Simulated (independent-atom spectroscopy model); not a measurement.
## Data sheet for Sc₃InN from an independent-atom model

Density 4.975 g/cm³ (from a cell in the Crystallography Open Database); formula mass 264 g/mol; mass fractions Sc 51.1 %, In 43.5 %, N 5.3 %.

**Photoelectron survey.** Simulated without chemical shifts from Dirac-Slater cross sections, dipole angular factors and TPP-2M paths; analyser transmission is flat. The TPP-2M gap parameter is set to 0, which shortens the paths if the solid is an insulator. Listed are full shells bound by more than 14 eV, with kinetic energy above 150 eV and area above 1 % of the strongest (a doublet is listed only if both partners pass the cuts on binding and kinetic energy, and then whole if its stronger partner passes 1 %); Auger lines and the 2s levels of N, O and F are left out, and shallow levels are bands in real solids.

Conditions: photon energy 1486.7 eV, 45° between source and analyser.

| binding energy (eV) | assignment | relative intensity |
| --- | --- | --- |
| 16.9 | In 4d5/2 | 13.1 |
| 17.7 | In 4d3/2 | 9.1 |
| 28.3 | Sc 3p | 18.8 |
| 51.1 | Sc 3s | 10.6 |
| 73.5 | In 4p | 21.9 |
| 122.9 | In 4s | 6.2 |
| 398.7 | Sc 2p3/2 | 95.4 |
| 401.6 | N 1s | 12.5 |
| 403.6 | Sc 2p1/2 | 49.0 |
| 443.9 | In 3d5/2 | 100.0 |
| 451.4 | In 3d3/2 | 68.6 |
| 498.0 | Sc 2s | 57.4 |
| 665.3 | In 3p3/2 | 54.6 |
| 703.2 | In 3p1/2 | 26.0 |
| 827.2 | In 3s | 15.6 |

**Electron-excited X-ray lines.** Calculated thin-foil intensities (RBEB ionisation, xraylib yields and rates) for an ideal detector. Only a fixed set of main lines is modelled (Kα, Kβ; from Sc Lℓ, Lη, Lα, Lβ1-4,6,15, Lγ1-3; from Gd Mα and Mβ, which are rough), and Siegbahn partners within 80 eV are merged at their weighted mean. Lines under 0.5 % are left out.

Conditions: 80 keV beam, spectrum up to 10 keV.

Peaks as energy (keV) (assignment, relative intensity): 0.348 (Sc Lℓ, 10.9), 0.353 (Sc Lη, 5.3), 0.392 (N Kα1,2, 16.5), 0.396 (Sc Lα1,2, 11.9), 0.400 (Sc Lβ1, 6.1), 0.468 (Sc Lβ3,4, 3.3), 2.905 (In Lℓ, 1.3), 3.286 (In Lα1,2, 33.6), 3.487 (In Lβ1, 13.1), 3.559 (In Lβ3,4, 3.4), 3.714 (In Lβ2,15, 3.7), 3.922 (In Lγ1, 1.5), 4.089 (Sc Kα1,2, 100.0), 4.160 (In Lγ2,3, 0.65), 4.460 (Sc Kβ1,3, 12.8).

**X-ray optical constants.** Computed refractive index n = 1 − δ + iβ (Henke tables, independent atoms, no near-edge structure). The attenuation length counts photoabsorption alone, and no critical angle is given where β exceeds 0.3 δ.

```csv
hν (eV),δ,β,attenuation length (μm),critical angle (°)
201,9.454e-03,2.503e-03,0.196,7.88
676.8,1.407e-03,1.038e-03,0.140,–
929.7,9.546e-04,4.123e-04,0.257,–
1110,7.020e-04,2.284e-04,0.389,–
1380,4.641e-04,1.082e-04,0.660,1.75
6403.8,2.269e-05,2.748e-06,5.61,0.386
9251.7,1.102e-05,7.033e-07,15.2,0.269
12398.4,6.115e-06,2.326e-07,34.2,0.200
22162.9,1.887e-06,2.505e-08,178,0.111
25700,1.393e-06,1.412e-08,272,0.0956
```

The total electron density is 1.35 per Å³.

**Electron mean free paths.** Calculated: TPP-2M for λ, Dirac partial waves of free atoms for elastic scattering, and the effective attenuation length L = λ(1 − 0.738 ω), ω being the single-scattering albedo. The TPP-2M gap parameter is set to 0, which shortens the paths if the solid is an insulator. Both formulas are extrapolated above 2 keV.

TPP-2M valence count per formula unit: 17; free-electron plasmon energy 16.3 eV.

```tsv
energy (eV)	inelastic λ (nm)	elastic (nm)	transport (nm)	albedo	attenuation length (nm)
100	0.526	0.274	0.644	0.450	0.352
300	0.931	0.464	1.69	0.355	0.687
1400	2.85	1.13	10.6	0.211	2.40
2000	3.77	1.42	17.4	0.178	3.28
2250	4.15	1.53	20.7	0.167	3.64
2740	4.87	1.74	27.5	0.150	4.33
5000	7.99	2.64	67.7	0.105	7.37
8000	11.9	3.73	142	0.077	11.2
```
